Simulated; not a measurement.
SnAu (Yuanjiangite): relaxation of cell and atoms with revPBE

Crystal: SnAu (Yuanjiangite).

```
Au Sn
1.0
     4.31400    0.00000    0.00000
    -2.15700    3.73603    0.00000
     0.00000    0.00000    5.51200
Au Sn
2 2
Direct
  0.00000 0.00000 0.50000
  0.00000 0.00000 0.00000
  0.66667 0.33333 0.75000
  0.33333 0.66667 0.25000
```

```yaml
Program: an electronic-structure code
Task: relaxation of cell and atoms
Functional: revPBE
Potentials_or_basis: built-in PAW
Cutoff: "420 eV (not typed: the program's choice for these potentials)"
k_mesh: 7 × 7 × 5
Occupations: fermi-dirac, width 0.05 eV
Spin: no spin polarisation
```

```yaml
Relaxed_volume: 24.53 Å³/atom
Relaxed_cell: a = 4.457 Å, b = 4.457 Å, c = 5.701 Å, α = 90.00°, β = 90.00°, γ = 120.00°
Space_group_after_relaxing_to_0.05_Å: P6_3/mmc (No. 194)
Energy_gained_by_relaxing: 54.5 meV/atom
Ionic_steps: 7
Pressure_after_relaxing: 0.0 GPa
Band_gap_on_the_k_mesh: none (metal or under the smearing width)
```

Step by step:
| step | energy change (eV) | largest force (eV/Å) | volume (Å³) |
| --- | --- | --- | --- |
| 1 | 0.0000 | 0.0000 | 88.84 |
| 2 | -0.1990 | 0.0000 | 100.71 |
| 3 | -0.2143 | 0.0000 | 98.51 |
| 4 | -0.2150 | 0.0000 | 98.18 |
| 5 | -0.2181 | 0.0000 | 98.18 |
| 6 | -0.2181 | 0.0000 | 98.10 |
| 7 | -0.2181 | 0.0000 | 98.10 |

Final structure:
```cif
data_structure
_symmetry_space_group_name_H-M 'P 1'
_symmetry_Int_Tables_number 1
_cell_length_a 4.4574
_cell_length_b 4.4574
_cell_length_c 5.7014
_cell_angle_alpha 90.000
_cell_angle_beta 90.000
_cell_angle_gamma 120.000
_cell_volume 98.10
loop_
_atom_site_label
_atom_site_type_symbol
_atom_site_fract_x
_atom_site_fract_y
_atom_site_fract_z
_atom_site_occupancy
Au1 Au 0.00000 0.00000 0.50000 1
Au2 Au 0.00000 0.00000 0.00000 1
Sn1 Sn 0.66667 0.33333 0.75000 1
Sn2 Sn 0.33333 0.66667 0.25000 1
```

Levels at points of the mesh, in eV from the Fermi level:
| k point | band 31 | band 32 | band 33 | band 34 | band 35 | band 36 |
| --- | --- | --- | --- | --- | --- | --- |
| (0.00, 0.00, 0.00) | -0.86 | 1.04 | 1.04 | 2.48 | 2.97 | 3.16 |

Wall time 17 s on 2 threads of Arm Neoverse V2, with other jobs on the host, peak memory 0.42 GiB.

Caveat: the plane-wave basis is chosen anew once the cell has moved, so the energies of steps on either side of that aren't comparable; the PAW data sets come from PBE, with cores solved anew for the run's functional, which leaves a small shift of forces and pressure. The run has no spin-orbit coupling, so splittings on Au are missing.
